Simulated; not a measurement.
Input, command and steps of a relaxation.

```yaml
crystal:
  lattice:
    - [3.2245293846, 0.0, 0.0]
    - [0.0, 3.2245293846, 0.0]
    - [0.0, 0.0, 3.3840937253]
  atoms:
    - { symbol: Mn, position: [0.5, 0.5, 0.5], spin: 4.3 }
    - { symbol: Hg, position: [0.0, 0.0, 0.0] }
basis:
  ecutwfc: 420
kpoints:
  mp_grid: { grid: [16, 16, 16] }
hamiltonian:
  xc: pbe
scf:
  occupations: { method: gaussian, width: 0.1 }
output:
  forces: true
  stress: true
  eigenvalues: true
  populations: true
magnetization:
  spin_polarized: true
relax:
  adjacent_minimum: "off"
  f_tol: 0.008
  max_steps: 40
  cell: { stress_tol: 0.015, fix: [a, b, gamma] }
```

```bash
dft run input.yaml --threads 1 --pin off --max-ram 2560MiB --backend cpu --events-out ev --progress --plain --runs-dir out
```

All numbers below come from an electronic-structure code, DFT PBE, scalar-relativistic, plane waves, PAW.

Of 5 frames 5 are shown, positions in Å and forces in eV/Å; the SCF threshold varies from step to step. Steps run on the plane waves of an earlier cell, with a Pulay correction in the pressure. The basis is chosen afresh for the last frame, the zero of the energies, and at times for earlier ones too; energy and pressure can step there, also at an unchanged geometry. Where two frames share a geometry here, they differ by under 2 meV/atom and 0.3 GPa.

```xyz
2
Lattice="3.2245 0.0000 0.0000 0.0000 3.2245 0.0000 0.0000 0.0000 3.3841" Properties=species:S:1:pos:R:3:forces:R:3 pbc="T T T" step=1 free_energy_over_end_meV_per_atom=6.18 pressure_GPa=3.25
Mn    1.6123    1.6123    1.6920    0.0000    0.0000    0.0000
Hg    0.0000    0.0000    0.0000    0.0000    0.0000    0.0000
2
Lattice="3.2245 0.0000 0.0000 0.0000 3.2245 0.0000 0.0000 0.0000 3.4944" Properties=species:S:1:pos:R:3:forces:R:3 pbc="T T T" step=2 free_energy_over_end_meV_per_atom=0.39 pressure_GPa=0.62
Mn    1.6123    1.6123    1.7472    0.0000    0.0000    0.0000
Hg    0.0000    0.0000    0.0000    0.0000    0.0000    0.0000
2
Lattice="3.2245 0.0000 0.0000 0.0000 3.2245 0.0000 0.0000 0.0000 3.5144" Properties=species:S:1:pos:R:3:forces:R:3 pbc="T T T" step=3 free_energy_over_end_meV_per_atom=0.27 pressure_GPa=0.18
Mn    1.6123    1.6123    1.7572    0.0000    0.0000    0.0000
Hg    0.0000    0.0000    0.0000    0.0000    0.0000    0.0000
2
Lattice="3.2245 0.0000 0.0000 0.0000 3.2245 0.0000 0.0000 0.0000 3.5153" Properties=species:S:1:pos:R:3:forces:R:3 pbc="T T T" step=4 free_energy_over_end_meV_per_atom=0.27 pressure_GPa=0.17
Mn    1.6123    1.6123    1.7576    0.0000    0.0000    0.0000
Hg    0.0000    0.0000    0.0000    0.0000    0.0000    0.0000
2
Lattice="3.2245 0.0000 0.0000 0.0000 3.2245 0.0000 0.0000 0.0000 3.5153" Properties=species:S:1:pos:R:3:forces:R:3 pbc="T T T" step=5 free_energy_over_end_meV_per_atom=0.00 pressure_GPa=0.16
Mn    1.6123    1.6123    1.7576    0.0000    0.0000    0.0000
Hg    0.0000    0.0000    0.0000    0.0000    0.0000    0.0000
```

Time: 3.2 min on 1 thread of Arm Neoverse V2, with other jobs on the host, peak memory 0.79 GiB.

Spin-orbit coupling is left out, which matters for the bands of heavy elements. Only parallel moments were tried here.